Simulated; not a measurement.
What a change of settings does to a run on CaSe

The cell is COD entry 1010880, as deposited and not checked against the literature; nothing was relaxed. It is an old determination, and later ones may differ. The listed cell was then made from it by scaling, straining or moving an atom.

First run: DFT, PBE, all-electron LAPW, scalar-relativistic.

Command: `dft run input.yaml --threads 1 --pin off --max-ram 2048MiB --backend cpu --events-out ev --progress --plain --runs-dir out` The run took 5.4 s on 1 thread of Arm Neoverse V1 (shared host).

```yaml
crystal:
  lattice:
    - [0.0, 2.9058886243, 2.9058886243]
    - [2.9058886243, 0.0, 2.9058886243]
    - [2.9058886243, 2.9058886243, 0.0]
  atoms:
    - { symbol: Ca, position: [0.0, 0.0, 0.0] }
    - { symbol: Se, position: [0.5, 0.5, 0.5] }
kpoints:
  mp_grid: { grid: [7, 7, 7] }
scf:
  occupations: { method: fermi_dirac, width: 0.02 }
hamiltonian:
  xc: pbe
  pseudopotentials: { kind: all_electron, lapw: { basis_error: 0.00025 } }
output:
  forces: true
  stress: true
  eigenvalues: true
```

Result: converged; pressure 4.16 GPa; gap on the k mesh 1.96 eV (the mesh can miss the band edges); 7 SCF iterations.

The input is then changed:

```diff
@@ -8,5 +8,5 @@
     - { symbol: Se, position: [0.5, 0.5, 0.5] }
 kpoints:
-  mp_grid: { grid: [7, 7, 7] }
+  mp_grid: { grid: [5, 5, 5] }
 scf:
   occupations: { method: fermi_dirac, width: 0.02 }
@@ -14,4 +14,5 @@
   xc: pbe
   pseudopotentials: { kind: all_electron, lapw: { basis_error: 0.00025 } }
+  dispersion: d4
 output:
   forces: true
```

Problem. Predict the outcome of the changed run.

Solution. It converged; pressure 2.46 GPa; gap on the k mesh 2.02 eV (the mesh can miss the band edges); 7 SCF iterations.
